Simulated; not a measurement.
The cell is an 8-atom cell of GaCl3 started from a crystallographic database; cell and atoms were relaxed with r2SCAN+rVV10. The symmetry is C2/m (No. 12, monoclinic); a = 11.911 Å, b = 6.747 Å, c = 6.958 Å, β = 125.7° in the conventional setting, 28.38 Å³ an atom. Ga has 4 Cl at 2.11–2.30 Å; Cl has 2 Ga at 2.30 Å; Cl has 1 Ga at 2.13 Å; Cl has 1 Ga at 2.11 Å.

3 runs of a PAW code on this cell differ in the functional (and in the settings that go with it). Levels are in eV from each run's valence top; v1 is the last filled band, c1 the first empty one.

Run A, mean stress +0.6 GPa (compression positive):
```
point     v2     v1    c1    c2
    Γ  -0.09  -0.01  4.74  4.99
    C  -0.22  -0.09  5.43  5.66
   Y₂  -0.13  -0.05  5.41  5.66
```

Run B, mean stress +1.1 GPa (compression positive):
```
point     v2     v1    c1    c2
    Γ  -0.09  -0.01  5.62  5.98
    C  -0.24  -0.10  6.45  6.66
   Y₂  -0.14  -0.06  6.43  6.67
```

Run C, mean stress +1.0 GPa (compression positive):
```
point     v2     v1    c1    c2
    Γ  -0.09  -0.01  6.36  6.74
    C  -0.24  -0.10  7.22  7.43
   Y₂  -0.15  -0.06  7.19  7.43
```

**Question.** Match the runs to r2SCAN, HSE06, PBE0.

**Answer.** A is r2SCAN, B is HSE06, C is PBE0. In order of the gap: r2SCAN 4.74, HSE06 5.62, PBE0 6.36 eV.

The values are computed, spin-unpolarised, and not measurements.

The runs are scalar-relativistic, without spin-orbit coupling.

The program warns that its thresholds are loose for a hybrid's stress.

Timing: 6 timed runs behind this (inputs of 8 atoms) took 18 s to 1.8 min of wall time each (median 55 s), on 2 threads of AMD EPYC 7R13 (Zen 3), plus one NVIDIA H100 GPU for 2 of the runs. For example: PBE band structure, 18 s on 2 threads; r2SCAN single point, 28 s on 2 threads; HSE06 single point, 88 s on one NVIDIA H100 GPU, with 2 threads; r2SCAN+rVV10 relaxation, 1.8 min on 2 threads. This isn't a like-for-like benchmark. The hosts were shared, and the program was a development build.
